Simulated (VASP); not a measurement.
# TlBr: convergence, phonons at the zone centre

TlBr, Pm-3m (no. 221), 2 atoms in the cell. PBEsol, zone-centre phonons; PAW potentials Tl_d, Br (PBE set). VASP 6.6.1.

Wanted: optical modes within 2 cm⁻¹.

Geometry: relaxed with this functional.

POSCAR:
```
TlBr
1.0
    3.9136308549      0.0000000000      0.0000000000
    0.0000000000      3.9136308549      0.0000000000
    0.0000000000      0.0000000000      3.9136308549
Tl Br
1 1
Direct
    0.0000000000      0.0000000000      0.0000000000
    0.5000000000      0.5000000000      0.5000000000
```

The series start from Plane-wave cutoff (eV): 310; k mesh: 6x6x6; SCF threshold (eV): 1e-7; Precision mode: Accurate; Method: finite differences with symmetry (IBRION 6, NFREE 2, POTIM 0.015); Projectors in real space: False; Electronic algorithm: Normal; Extra support grid: no. Each series keeps the choices made before it, and each single choice may use up half of a tolerance.

## Plane-wave cutoff (eV)

| Plane-wave cutoff (eV) | Optical modes, largest deviation (cm⁻¹) | SCF iterations | Time (s) |
|---|---|---|---|
| 190 | 7.2 | 40 | 6.6 |
| 240 | 3.0 | 40 | 7.9 |
| 270 | 0.2 | 40 | 8.7 |
| 310 | 0.1 | 40 | 8.3 |
| 350 | 0.2 | 40 | 9.5 |
| 420 (reference) | 0.0 | 40 | 16 |

Chosen: 270, the loosest value from which every tighter one stays within half of the tolerance.

## k mesh

| k mesh | Optical modes, largest deviation (cm⁻¹) | SCF iterations | Time (s) |
|---|---|---|---|
| 2x2x2 | 132.3 | 40 | 5.1 |
| 4x4x4 | 5.2 | 40 | 6.3 |
| 6x6x6 | 0.4 | 40 | 8.7 |
| 8x8x8 (reference) | 0.0 | 40 | 12 |

Chosen: 6x6x6.

## SCF threshold (eV)

| SCF threshold (eV) | Optical modes, largest deviation (cm⁻¹) | SCF iterations | Time (s) |
|---|---|---|---|
| 0.0001 | 2.1 | 22 | 5.4 |
| 1e-5 | 3.0 | 28 | 6.3 |
| 1e-6 | 0.1 | 33 | 7.2 |
| 1e-7 | 0.2 | 40 | 8.7 |
| 1e-8 (reference) | 0.0 | 43 | 8.9 |

Chosen: 1e-6.

## Precision mode

| Precision mode | Optical modes, largest deviation (cm⁻¹) | SCF iterations | Time (s) |
|---|---|---|---|
| Accurate | 0.0 | 33 | 7.2 |
| Normal | 1.3 | 34 | 4.5 |
| Single | 2.0 | 34 | 6.2 |

Chosen: Accurate; no other choice that stays within half of the tolerance saves 30 % of the time.

## Method

| Method | Optical modes, largest deviation (cm⁻¹) | SCF iterations | Time (s) |
|---|---|---|---|
| finite differences with symmetry (IBRION 6, NFREE 2, POTIM 0.015) | 0.0 | 33 | 7.2 |
| one displacement (NFREE 1) | 0.5 | 22 | 4.5 |
| four displacements (NFREE 4) | 0.4 | 56 | 13 |
| POTIM 0.005 | 1.6 | 30 | 6.6 |
| POTIM 0.04 | 0.1 | 39 | 8.3 |
| perturbation theory (IBRION 8) | 0.2 | 33 | 12 |
| no symmetry (IBRION 5) | 0.6 | 78 | 17 |

Chosen: finite differences with symmetry (IBRION 6, NFREE 2, POTIM 0.015); one displacement (NFREE 1) would be accurate enough too and is faster here.

## Projectors in real space

| Projectors in real space | Optical modes, largest deviation (cm⁻¹) | SCF iterations | Time (s) |
|---|---|---|---|
| False | 0.0 | 33 | 7.2 |
| Auto | 1.7 | 33 | 10 |

Chosen: False.

## Electronic algorithm

| Electronic algorithm | Optical modes, largest deviation (cm⁻¹) | SCF iterations | Time (s) |
|---|---|---|---|
| Normal | 0.0 | 33 | 7.2 |
| Fast | 1.1 | 40 | 8.3 |
| All | 0.6 | 49 | 13 |

Chosen: Normal.

All of these runs have EDIFF = 1e-6, as chosen above, so part of the differences may be unfinished self-consistency or another electronic state.

## Extra support grid

| Extra support grid | Optical modes, largest deviation (cm⁻¹) | SCF iterations | Time (s) |
|---|---|---|---|
| no | 0.0 | 33 | 7.2 |
| yes | 0.2 | 33 | 12 |

Chosen: no.

## All choices together

| Input | Optical modes, largest deviation (cm⁻¹) | Time (s) |
|---|---|---|
| program defaults, k mesh 4x4x4 (naive) | 5.9 | 1.8 |
| chosen settings | 0.5 | 7.2 |
| reference settings throughout | 0.0 | 25 |

The tolerance is met.

Values of the reference run: Optical modes: 40.15, 40.15, 40.15 cm⁻¹.

## The input

INCAR:
```
PREC = Accurate
ENCUT = 270
EDIFF = 1E-6
ISMEAR = 0
SIGMA = 0.02
LREAL = False
LASPH = True
ALGO = Normal
NELM = 120
LWAVE = False
LCHARG = False
GGA = PS
IBRION = 6
NFREE = 2
POTIM = 0.015
NSW = 1
ISIF = 2
KPAR = 2
ADDGRID = False
```

KPOINTS:
```
Automatic mesh
0
Gamma
  6 6 6
  0 0 0
```

Commands:
```
cat potpaw_PBE.64/Tl_d/POTCAR potpaw_PBE.64/Br/POTCAR > POTCAR
mpirun -np 2 vasp_std > vasp.out
```

Limits: the long-range field of polar modes isn't in these frequencies, so the longitudinal modes come out as transverse ones; the cell was relaxed beforehand at a higher cutoff and on a dense mesh; whether these settings would do for relaxing it wasn't tried.

The chosen input took VASP 6.6.1 7.2 s on 2 cores (Intel Xeon 6975P-C (Granite Rapids)), a shared host.

## An input that fails: too few electronic steps

The SCF loop stops at its limit of 4 steps, so the numbers aren't converged.

Changes against the starting input:
```
- NELM = 120
+ NELM = 4
```
